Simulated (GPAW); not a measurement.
# CdSe (Cadmoselite) (P6_3mc) in GPAW: settings compared

One crystal, CdSe (Cadmoselite), is run at these levels: vdW-DF2, PBE, BLYP; tasks: equation of state, band structure.

Program: GPAW 26.7.0. These are calculated values, not measurements. Logs are shortened: lines on timing, memory, paths and dates and some standing lists are left out, and cuts for length are marked. The log counts tension as positive stress, the text compression.

**Measured values to compare with.**

A printed reference work, data compilation reports, for a bulk crystal of CdSe at 2 K: band gap 1.841 eV.

The runs below are set against these values where they give the same quantity.

## (1) The structure

The structure is hexagonal, space group P6_3mc (No. 186). The conventional cell has a = 4.300 Å, b = 4.300 Å, c = 7.020 Å, α = 90.00°, β = 90.00°, γ = 120.00°. Around Cd (site symmetry 3m) lie 4 Se at 2.61 to 2.70 Å. Around Se (site symmetry 3m) lie 4 Cd at 2.61 to 2.70 Å.

## (2) Equation of state, vdW-DF2

The input, run.py:

```python
from ase.eos import EquationOfState
from ase.io import Trajectory, read
from ase.units import GPa
from gpaw import GPAW, PW

atoms = read('CdSe.xyz')

traj = Trajectory('eos.traj', 'w')
volumes, energies = [], []
for x in [0.94, 0.96, 0.98, 1.0, 1.02, 1.04, 1.06]:
    a = atoms.copy()
    a.set_cell(atoms.cell * x**(1 / 3), scale_atoms=True)
    calc = GPAW(mode=PW(600),
                xc={'name': 'vdW-DF2', 'backend': 'libvdwxc'},
                kpts={'size': (5, 5, 3), 'gamma': True},
                occupations={'name': 'fermi-dirac', 'width': 0.05},
                nbands=31,
                convergence={'density': 1e-05, 'energy': 1e-05},
                maxiter=150,
                txt=f'eos-{x:.2f}.txt')
    a.calc = calc
    energies.append(a.get_potential_energy(force_consistent=True))
    volumes.append(a.get_volume())
    calc.write(f'eos-{x:.2f}.gpw')
    traj.write(a)
    print(f'{x:.2f} {volumes[-1]:10.4f} A^3 {energies[-1]:14.6f} eV', flush=True)

v0, e0, B = EquationOfState(volumes, energies, eos='birchmurnaghan').fit()
print(f'V0 = {v0:.4f} A^3, E0 = {e0:.6f} eV, B0 = {B / GPa:.2f} GPa')
```

The input, CdSe.xyz:

```xyz
4
Lattice="4.3000000000 0.0000000000 0.0000000000 -2.1500000000 3.7239092363 0.0000000000 0.0000000000 0.0000000000 7.0200000000" Properties=species:S:1:pos:R:3 pbc="T T T"
Cd     2.1500000002      1.2413030786      3.5100000000
Cd    -0.0000000002      2.4826061577      0.0000000000
Se     2.1500000002      1.2413030786      6.2127000000
Se    -0.0000000002      2.4826061577      2.7027000000
```

Potentials or basis: GPAW PAW data sets (gpaw-data 1.2.1), pw.

Run with:

```bash
OMP_NUM_THREADS=1 python run.py
```

Log:

```text
__  _  _
 | _ |_)|_||  |
 |__||  | ||/\| - 26.7.0

Input parameters:
  mode=PW(ecut=600.0),
  convergence={'density': 1e-05, 'energy': 1e-05},
  kpts=MonkhorstPack(size=(5, 5, 3), gamma=True),
  maxiter=150,
  nbands=31,
  occupations=Occupations(name='fermi-dirac', width=0.05),
  xc=XC(name='vdW-DF2', backend='libvdwxc')

Diagonalizing LCAO Hamiltonian
Converting LCAO to pw mode

            Se

            Cd
        Se

        Cd

Atoms  # Å, Bohr magnetons
|   | symbol |         x |        y |        z |    initial magnetic moments |
|---|--------|-----------|----------|----------|-----------------------------|
| 0 |     Cd |  2.106110 | 1.215963 | 3.438347 | ( 0.0000,  0.0000,  0.0000) |
| 1 |     Cd | -0.000000 | 2.431927 | 0.000000 | ( 0.0000,  0.0000,  0.0000) |
| 2 |     Se |  2.106110 | 1.215963 | 6.085875 | ( 0.0000,  0.0000,  0.0000) |
| 3 |     Se | -0.000000 | 2.431927 | 2.647527 | ( 0.0000,  0.0000,  0.0000) |

Unit cell  # Å
| periodic |         x |        y |        z |  lengths |     angles |
|----------|-----------|----------|----------|----------|------------|
|      yes |  4.212220 | 0.000000 | 0.000000 | 4.212220 |  90.000000 |
|      yes | -2.106110 | 3.647890 | 0.000000 | 4.212220 |  90.000000 |
|      yes |  0.000000 | 0.000000 | 6.876694 | 6.876694 | 120.000000 |

Number of symmetries: 6
Symmetry operations  # r_c * U_cc + t_c -> r_c
|   | kind |            matrix            |
|---|------|------------------------------|
| 0 |  σ   |  1, 1, 0,  0,-1, 0,  0, 0, 1 |
| 1 |  E   |  1, 0, 0,  0, 1, 0,  0, 0, 1 |
| 2 |  C3  |  0, 1, 0, -1,-1, 0,  0, 0, 1 |
| 3 |  σ   |  0,-1, 0, -1, 0, 0,  0, 0, 1 |
| 4 |  σ   | -1, 0, 0,  1, 1, 0,  0, 0, 1 |
| 5 |  C3  | -1,-1, 0,  1, 0, 0,  0, 0, 1 |

BZ-sampling:
  Number of BZ points: 75
  Number of IBZ points: 12

  Monkhorst-Pack size: [5, 5, 3]
  Monkhorst-Pack shift: [0, 0, 0]

K-points  # in reciprocal-cell coordinates
|     |                                coordinates |     weight |
|-----|--------------------------------------------|------------|
|   0 | (  0.00000000,   0.00000000,   0.00000000) | 0.01333333 |
|   1 | (  0.00000000,   0.00000000,   0.33333333) | 0.02666667 |
|   2 | (  0.20000000,   0.00000000,  -0.33333333) | 0.08000000 |
|   3 | (  0.20000000,   0.00000000,   0.00000000) | 0.08000000 |
|   4 | (  0.20000000,   0.00000000,   0.33333333) | 0.08000000 |
|   5 | (  0.40000000,  -0.20000000,   0.00000000) | 0.08000000 |
|   6 | (  0.40000000,  -0.20000000,   0.33333333) | 0.16000000 |
|   7 | (  0.40000000,   0.00000000,  -0.33333333) | 0.08000000 |
|   8 | (  0.40000000,   0.00000000,   0.00000000) | 0.08000000 |
|   9 | (  0.40000000,   0.00000000,   0.33333333) | 0.08000000 |
| ... |                                            |            |
|  11 | (  0.40000000,   0.40000000,   0.33333333) | 0.16000000 |

Plane wave coefficients: 3574
Cutoff: 600.0 eV

Spin-components: 1 (collinear spins)
Bands:           31
Projectors:      22
Spin-degeneracy: 2
Datatype:        complex128

Parallelization:
  kpt:    1
  domain: 1
  band:   1

Density:
  Valence electrons: 36.0
  Components: 1
  Grid points: [24 24 40]
  Charge: 0.0  # |e|

Potential:
  Grid points: [24 24 40]

species:
  Cd:
    name:    Cadmium
    Z:       48.0
    valence: 12
    core:    36
    charge:  0.0  # [|e|]
    compensation charges:
      type: gauss
      rc: 0.38  # [Å]
      lmax: 2
    cutoffs:
      filter: 2.12  # [Å]
      core: 2.62  # [Å]
    projectors
    | kind |    occ | energy [eV] | rcut [Å] |
    |------|--------|-------------|----------|
    |   5s |  2.000 |      -5.655 |    1.191 |
    |   5p |  0.000 |      -1.186 |    1.228 |
    |   4d | 10.000 |     -11.739 |    1.164 |
    |    s |        |      21.556 |    1.191 |
    |    p |        |      26.026 |    1.228 |
    |    d |        |      15.473 |    1.164 |

    Using partial waves for Cd as LCAO basis

  Se:
    name:    Selenium
    Z:       34.0
    valence: 6
    core:    28
    charge:  0.0  # [|e|]
    compensation charges:
      type: gauss
      rc: 0.27  # [Å]
      lmax: 2
    cutoffs:
      filter: 1.77  # [Å]
      core: 2.67  # [Å]
    projectors
    | kind |    occ | energy [eV] | rcut [Å] |
    |------|--------|-------------|----------|
    |   4s |  2.000 |     -17.277 |    0.847 |
    |   4p |  4.000 |      -6.512 |    1.005 |
    |    s |        |       9.935 |    0.847 |
    |    p |        |      20.699 |    1.005 |
    |    d |        |       0.000 |    0.847 |

    Using partial waves for Se as LCAO basis

Reference energy: -436553.300934  # eV

eigensolver:
  PPCG
  Converge bands: occupied
  niter=2

density mixing:
  MSR1-Mixer
  Pratt-step length: 0.05
  Maximum mixing coefficient: 0.75
  Old densities: 10
  SVD Regularization: 0.005
  Good broyden scale: 1.0
  Trust region scale: 1.0
  Backstep threshold: 4.0
  History deletion threshold: 6.0
  Fourier metric: weight=20.0, sigma=0.015

occupation numbers:
  Fermi-Dirac:
    width: 0.0500  # eV

poisson solver:
  ecut: 4800.0  # eV

xc functional:
  name: vdW-DF2 with libvdwxc
  Mode: serial
  Semilocal: GGA_X_RPW86+LDA_C_PW with 2 nearest neighbor stencil
  Local blocksize: 48 x 48 x 80
  PAW datasets: PBE

convergence criteria:
- Maximum integral of absolute [dens]ity change: 1e-05 electrons / valence electron
- Maximum [total energy] change in last 3 cyles: 1e-05 eV / valence electron
- Maximum integral of absolute [eigenst]ate change: 4e-08 eV^2 / valence electron
maximum number of iterations: 150

SCF iterations
|iter     | |      energy | eigst |  dens |
|---------|-|-------------|-------|-------|
|iter:   1| | -354.821449 | -0.38 |       |
|iter:   2| | -354.647432 | -2.17 | -1.16 |
|iter:   3| | -354.010816 | -1.39 | -1.20 |
|iter:   4| | -354.010282 | -3.06 | -1.81 |
|iter:   5| | -354.011405 | -3.44 | -2.23 |
|iter:   6| | -354.011824 | -4.58 | -2.71 |
|iter:   7| | -354.011840 | -6.03 | -3.47 |
|iter:   8| | -354.011841c| -7.00 | -4.17 |
|iter:   9| | -354.011840c| -7.79c| -4.46 |
|iter:  10| | -354.011840c| -7.91c| -5.01c|

Converged in 10 steps
Energy contributions relative to reference atoms: (reference = -436553.300934)

Energy contributions:
  Kinetic:          74.897252
  Coulomb:         -66.864596
  Zero:              0.036085
  External:          0.000000
  Xc:             -362.080557
  Entropy:          -0.000049
  Spinorbit:         0.000000
  ----------------------------
  Free energy:    -354.011865
  Extrapolated:   -354.011840

dipole moment: (-0.000002, 0.000014, -17.714656)  # |e|*Ang

Fermi level: 4.715
Eigenvalues  # (at kpt = [0.000, 0.000, 0.000])
| band index |      eig [eV] | occ [0-2] |
|------------|---------------|-----------|
|          0 |        -8.661 |     2.000 |
|        ... |               |           |
|         10 |        -3.441 |     2.000 |
|         11 |        -3.127 |     2.000 |
|         12 |        -0.227 |     2.000 |
|         13 |         3.579 |     2.000 |
|         14 |         3.579 |     2.000 |
|         15 |         4.324 |     1.999 |
[... 8 lines left out ...]
|         24 |        11.449 |     0.000 |
|         25 |        12.099 |     0.000 |
|        ... |               |           |
|         30 |        15.392 |     0.000 |

Gap: 0.649 eV
Transition (v -> c):
  (s=0, k=0, n=17, [0.00, 0.00, 0.00]) -> (s=0, k=0, n=18, [0.00, 0.00, 0.00])
No difference between direct/indirect transitions
# Writing to eos-0.94.gpw (mode='')
```

Run time: 2.9 min. Hardware: 1 thread of Intel Xeon Platinum 8259CL at 2.50GHz (Skylake/Cascade Lake), shared host; peak memory 0.46 GiB.

Results:

| Quantity | Value |
| --- | --- |
| Equilibrium volume | 32.59 Å³/atom (rough: see the caveat) |
| Bulk modulus at fixed shape and positions | 36 GPa (rough) |

Energy against volume, from the lowest point:
```
volume (Å³/atom)  energy (meV/atom)
          26.416             164.08
          26.978             123.66
          27.540              89.04
          28.102              59.98
          28.665              35.79
          29.227              15.88
          29.789               0.00
```

Caveat: the minimum lies near or beyond the end of the volumes run; the cell was scaled at fixed shape and fractional positions, which overstates the stiffness of a crystal with free parameters, most of all of layers and chains; the PAW data sets were made with another functional, which shifts forces and pressure a little.

## (3) Equation of state, PBE

run.py, as its differences from that of step 2:

```diff
@@ -1,7 +1,18 @@
+from ase import Atoms
 from ase.eos import EquationOfState
-from ase.io import Trajectory, read
+from ase.io import Trajectory
 from ase.units import GPa
-from gpaw import GPAW, PW
+from gpaw import GPAW, PW, setup_paths
 
-atoms = read('CdSe.xyz')
+setup_paths.insert(0, '.')
+
+atoms = Atoms(['Cd', 'Cd', 'Se', 'Se'],
+              cell=[[4.3, 0.0, 0.0],
+                    [-2.15, 3.7239092363, 0.0],
+                    [0.0, 0.0, 7.02]],
+              scaled_positions=[[0.6666666667, 0.3333333333, 0.5],
+                                [0.3333333333, 0.6666666667, 0.0],
+                                [0.6666666667, 0.3333333333, 0.885],
+                                [0.3333333333, 0.6666666667, 0.385]],
+              pbc=True)
 
@@ -13,3 +24,3 @@
     calc = GPAW(mode=PW(600),
-                xc={'name': 'vdW-DF2', 'backend': 'libvdwxc'},
+                xc='PBE',
                 kpts={'size': (5, 5, 3), 'gamma': True},
@@ -23,5 +34,6 @@
     volumes.append(a.get_volume())
+    p = -a.get_stress()[:3].mean() / GPa
     calc.write(f'eos-{x:.2f}.gpw')
     traj.write(a)
-    print(f'{x:.2f} {volumes[-1]:10.4f} A^3 {energies[-1]:14.6f} eV', flush=True)
+    print(f'{x:.2f} {volumes[-1]:10.4f} A^3 {energies[-1]:14.6f} eV {p:9.3f} GPa', flush=True)
```

Potentials or basis: PAW data sets generated in the run's folder for this functional, pw.

Run with:

```bash
gpaw-setup -f PBE Cd Se
OMP_NUM_THREADS=1 python run.py
```

Wall time 2.7 min (1 thread of Intel Xeon Platinum 8259CL at 2.50GHz (Skylake/Cascade Lake), shared host); peak memory 0.35 GiB.

The run converged. Its results:

- Equilibrium volume: 29.70 Å³/atom (rough: see the caveat)
- Bulk modulus at fixed shape and positions: 45 GPa (rough)

Energy against volume, from the lowest point:
| volume (Å³/atom) | energy (meV/atom) |
| --- | --- |
| 26.416 | 63.59 |
| 26.978 | 41.97 |
| 27.540 | 25.40 |
| 28.102 | 13.36 |
| 28.665 | 5.39 |
| 29.227 | 1.06 |
| 29.789 | 0.00 |

Caveat: the minimum lies near or beyond the end of the volumes run; the cell was scaled at fixed shape and fractional positions, which overstates the stiffness of a crystal with free parameters, most of all of layers and chains.

## (4) Band structure, PBE

The input, run.py:

```python
from ase.dft.bandgap import bandgap
from ase.io import read, write
from gpaw import GPAW

atoms = read('CdSe.cif')

calc = GPAW(mode='lcao',
            h=0.16,
            basis='dzp',
            xc='PBE',
            kpts={'size': (5, 5, 3), 'gamma': True},
            occupations={'name': 'fermi-dirac', 'width': 0.05},
            convergence={'density': 1e-05, 'energy': 1e-05},
            maxiter=150,
            txt='gpaw.txt')
atoms.calc = calc
energy = atoms.get_potential_energy()
forces = atoms.get_forces()
calc.write('gs.gpw')
write('result.traj', atoms)
print(f'Energy: {energy:.6f} eV')
print('Forces (eV/A):')
print(forces.round(4))
print('Fermi level:', round(calc.get_fermi_level(), 4), 'eV')
print(f'Gap: {bandgap(calc)[0]:.4f} eV, direct: {bandgap(calc, direct=True)[0]:.4f} eV')

path = atoms.cell.bandpath('GMKGALHA,LM,KH', npoints=100, eps=1e-4)
bs_calc = calc.fixed_density(kpts=path, symmetry='off', txt='bands.txt')
bs = bs_calc.band_structure()
bs.write('bs.json')
print(f'Gap on the path: {bandgap(bs_calc)[0]:.4f} eV')
```

The input, CdSe.cif:

```cif
data_CdSe
_cell_length_a 4.30000000
_cell_length_b 4.30000000
_cell_length_c 7.02000000
_cell_angle_alpha 90.00000000
_cell_angle_beta 90.00000000
_cell_angle_gamma 120.00000000
_space_group_name_H-M_alt 'P6_3mc'
_space_group_name_Hall 'P 6c -2c'
_space_group_IT_number 186
loop_
_space_group_symop_operation_xyz
'x,y,z'
'x-y,x,z+1/2'
'-y,x-y,z'
'-x,-y,z+1/2'
'-x+y,-x,z'
'y,-x+y,z+1/2'
'y,x,z+1/2'
'x,x-y,z'
'x-y,-y,z+1/2'
'-y,-x,z'
'-x,-x+y,z+1/2'
'-x+y,y,z'
loop_
_atom_site_label
_atom_site_type_symbol
_atom_site_symmetry_multiplicity
_atom_site_Wyckoff_symbol
_atom_site_fract_x
_atom_site_fract_y
_atom_site_fract_z
_atom_site_occupancy
Cd1 Cd 2 b 0.6666666667 0.3333333333 0.5000000000 1
Se1 Se 2 b 0.6666666667 0.3333333333 0.8850000000 1
```

Potentials or basis: GPAW PAW data sets (gpaw-data 1.2.1), lcao:dzp.

Run with:

```bash
OMP_NUM_THREADS=1 python run.py
```

gpaw.txt:

```text
__  _  _
 | _ |_)|_||  |
 |__||  | ||/\| - 26.7.0

Input parameters:
  mode=LCAO(),
  basis={'default': 'dzp'},
  convergence={'density': 1e-05, 'energy': 1e-05},
  h=0.16,
  kpts=MonkhorstPack(size=(5, 5, 3), gamma=True),
  maxiter=150,
  occupations=Occupations(name='fermi-dirac', width=0.05),
  xc=XC(name='PBE')

            Se

        Se  Cd

        Cd

Atoms  # Å, Bohr magnetons
|   | symbol |        x |        y |        z |    initial magnetic moments |
|---|--------|----------|----------|----------|-----------------------------|
| 0 |     Cd | 2.150000 | 1.241303 | 3.510000 | ( 0.0000,  0.0000,  0.0000) |
| 1 |     Cd | 0.000000 | 2.482606 | 0.000000 | ( 0.0000,  0.0000,  0.0000) |
| 2 |     Se | 2.150000 | 1.241303 | 6.212700 | ( 0.0000,  0.0000,  0.0000) |
| 3 |     Se | 0.000000 | 2.482606 | 2.702700 | ( 0.0000,  0.0000,  0.0000) |

Unit cell  # Å
| periodic |         x |        y |        z |  lengths |     angles |
|----------|-----------|----------|----------|----------|------------|
|      yes |  4.300000 | 0.000000 | 0.000000 | 4.300000 |  90.000000 |
[... 355 lines left out ...]
Energy contributions relative to reference atoms: (reference = -436553.300934)

Energy contributions:
  Kinetic:          44.935405
  Coulomb:         -39.093675
  Zero:              0.115239
  External:          0.000000
  Xc:              -16.025144
  Entropy:          -0.000029
  Spinorbit:         0.000000
  ----------------------------
  Free energy:     -10.068204
  Extrapolated:    -10.068189

dipole moment: (-0.000000, 0.000000, -18.332127)  # |e|*Ang

Fermi level: 4.051
Eigenvalues  # (at kpt = [0.000, 0.000, 0.000])
| band index |      eig [eV] | occ [0-2] |
|------------|---------------|-----------|
|          0 |        -8.943 |     2.000 |
|        ... |               |           |
|         10 |        -3.759 |     2.000 |
|         11 |        -3.489 |     2.000 |
|         12 |        -0.593 |     2.000 |
|         13 |         2.942 |     2.000 |
|         14 |         2.942 |     2.000 |
|         15 |         3.660 |     1.999 |
[... 8 lines left out ...]
|         24 |        10.841 |     0.000 |
|         25 |        11.501 |     0.000 |

Gap: 0.719 eV
Transition (v -> c):
  (s=0, k=0, n=17, [0.00, 0.00, 0.00]) -> (s=0, k=0, n=18, [0.00, 0.00, 0.00])
No difference between direct/indirect transitions

Forces  # eV/Ang
|        x |        y |        z |
|----------|----------|----------|
| -0.00000 |  0.00000 |  0.32924 |  # Cd   0
|  0.00000 | -0.00000 |  0.32924 |  # Cd   1
|  0.00000 | -0.00000 | -0.36475 |  # Se   2
|  0.00000 | -0.00000 | -0.36475 |  # Se   3

# Writing to gs.gpw (mode='')
```

stdout:

```text
Energy: -10.068189 eV
Forces (eV/A):
[[-0.      0.      0.3292]
 [ 0.     -0.      0.3292]
 [ 0.     -0.     -0.3648]
 [ 0.     -0.     -0.3647]]
Fermi level: 4.0512 eV
Gap: 0.7194 eV, direct: 0.7194 eV
Gap on the path: 0.7194 eV
```

It took 2.9 min on 1 thread of Intel Xeon Platinum 8259CL at 2.50GHz (Skylake/Cascade Lake), shared host; peak memory 0.34 GiB.

Results:

```
Free energy             : -10.0682 eV
Band gap on the k mesh  : 0.72 eV, direct
Band gap along the path : 0.72 eV, direct
```

Levels at the corners of the path, in eV from the valence-band top:
```tsv
point	band 14	band 15	band 16	band 17	band 18	band 19	band 20	band 21	band 22	band 23
Γ	-0.72	-0.72	0.00	0.00	0.00	0.72	2.19	5.99	5.99	6.38
M	-3.73	-2.58	-1.87	-1.24	-0.84	3.32	3.49	4.90	6.36	6.97
K	-3.85	-3.09	-1.80	-1.80	-1.79	4.81	4.91	4.92	7.18	7.28
Γ	-0.72	-0.72	0.00	0.00	0.00	0.72	2.19	5.99	5.99	6.38
A	-2.57	-0.38	-0.38	-0.38	-0.38	2.38	2.38	5.95	5.95	6.39
L	-4.25	-1.39	-1.39	-1.29	-1.29	3.10	3.10	5.04	5.04	8.10
H	-4.14	-2.51	-2.51	-1.06	-1.06	3.92	3.92	6.14	6.14	6.43
A	-2.57	-0.38	-0.38	-0.38	-0.38	2.38	2.38	5.95	5.95	6.39
L	-4.25	-1.39	-1.39	-1.29	-1.29	3.10	3.10	5.04	5.04	8.10
M	-3.73	-2.58	-1.87	-1.24	-0.84	3.32	3.49	4.90	6.36	6.97
K	-3.85	-3.09	-1.80	-1.80	-1.79	4.81	4.91	4.92	7.18	7.28
H	-4.14	-2.51	-2.51	-1.06	-1.06	3.92	3.92	6.14	6.14	6.43
```

Caveat: the real-space grid adds noise to forces; the forces don't sum to zero, a sign of grid noise; the basis of atomic orbitals isn't converged, which shifts pressures, moduli and gaps.

[end of part 1 of 2]
